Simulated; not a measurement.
Input and command of a plane-wave DFT calculation:

```yaml
crystal:
  lattice:
    - [8.4998041576, 0.0, 0.0]
    - [0.0, 8.4998041576, 0.0]
    - [-4.2499020788, -4.2499020788, 6.03318203]
  atoms:
    - { symbol: In, position: [0.75, 0.25, 0.5] }
    - { symbol: In, position: [0.75, 0.75, 0.5] }
    - { symbol: In, position: [0.25, 0.25, 0.5] }
    - { symbol: In, position: [0.25, 0.75, 0.5] }
    - { symbol: Tl, position: [0.25, 0.25, 0.0] }
    - { symbol: Ga, position: [0.25, 0.75, 0.0] }
    - { symbol: Ga, position: [0.75, 0.25, 0.0] }
    - { symbol: Tl, position: [0.75, 0.75, 0.0] }
    - { symbol: As, position: [0.6282227277, 0.8782227277, 0.7564454554] }
    - { symbol: As, position: [0.6282227277, 0.3782227277, 0.7564454554] }
    - { symbol: As, position: [0.1282227277, 0.8782227277, 0.7564454554] }
    - { symbol: As, position: [0.1282227277, 0.3782227277, 0.7564454554] }
    - { symbol: As, position: [0.1217772723, 0.3717772723, 0.2435545446] }
    - { symbol: As, position: [0.1217772723, 0.8717772723, 0.2435545446] }
    - { symbol: As, position: [0.6217772723, 0.3717772723, 0.2435545446] }
    - { symbol: As, position: [0.6217772723, 0.8717772723, 0.2435545446] }
basis:
  ecutwfc: 420
kpoints:
  mp_grid: { grid: [6, 6, 6] }
hamiltonian:
  xc: pbesol
scf:
  occupations: { method: gaussian, width: 0.1 }
output:
  forces: true
  stress: true
  eigenvalues: true
relax:
  adjacent_minimum: "off"
  f_tol: 0.015
  max_steps: 60
  cell: { stress_tol: 0.15 }
```

```bash
dft run input.yaml --threads 2 --pin off --max-ram 5120MiB --backend cpu --events-out ev --progress --plain --runs-dir out
```

Processor: Intel(R) Xeon(R) Platinum 8488C (Sapphire Rapids), 2 threads, on a host shared with other jobs.

**Question.** Estimate time, memory and problem size.

**Answer.** About 7.1 min on 2 threads of Intel(R) Xeon(R) Platinum 8488C (Sapphire Rapids), on a shared host, peak memory 1.8 GiB. It solves 135 bands at 30 k points (the mesh reduced by the symmetry that the task leaves, which can be less than the crystal's) with about 8521 plane waves (on the last cell), in 38 SCF iterations over 6 ionic steps.
